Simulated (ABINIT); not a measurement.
# SrFeO3: equation of state with PBEsol

Crystal: SrFeO3.

```
CELL_PARAMETERS angstrom
3.82881 0.00000 0.00000
0.00000 3.82881 0.00000
0.00000 0.00000 3.82881
ATOMIC_POSITIONS crystal
Sr 0.00000 0.00000 0.00000
Fe 0.50000 0.50000 0.50000
O 0.50000 0.50000 0.00000
O 0.50000 0.00000 0.50000
O 0.00000 0.50000 0.50000
```

The cell is a database's computed one.

```json
{
 "Program": "ABINIT 10.8.3 (patched build)",
 "Task": "equation of state",
 "Functional": "PBEsol",
 "Potentials or basis": "JTH PAW PBE v2.0",
 "Cutoff": "707 eV",
 "k mesh": "5 × 5 × 5",
 "Occupations": "fermi-dirac, width 0.05 eV",
 "Spin": "collinear spin, ferromagnetic start",
 "Starting moments": "[0.0, 3.0, 0.0, 0.0, 0.0] μB",
 "Fine-grid cutoff": "1306.15 eV"
}
```

The equilibrium volume is 10.77 Å³/atom (rough: see the caveat) and the bulk modulus is 202 GPa (rough).

Energy against volume, from the lowest point:
| volume (Å³/atom) | energy (meV/atom) |
| --- | --- |
| 10.552 | 2.65 |
| 10.777 | 0.00 |
| 11.001 | 2.71 |
| 11.226 | 10.12 |
| 11.450 | 21.64 |
| 11.675 | 36.08 |
| 11.899 | 51.94 |

It took 8.1 min on 4 MPI ranks on Intel(R) Xeon(R) Platinum 8259CL CPU @ 2.50GHz (Skylake/Cascade Lake) (shared host), peak memory 0.72 GiB a rank.

Caveat: pressures at fixed basis lie under the slope of the energies; the fit is doubtful: noisy points or a state that changes with volume; the PAW data sets were made with another functional, which shifts forces and pressure a little.
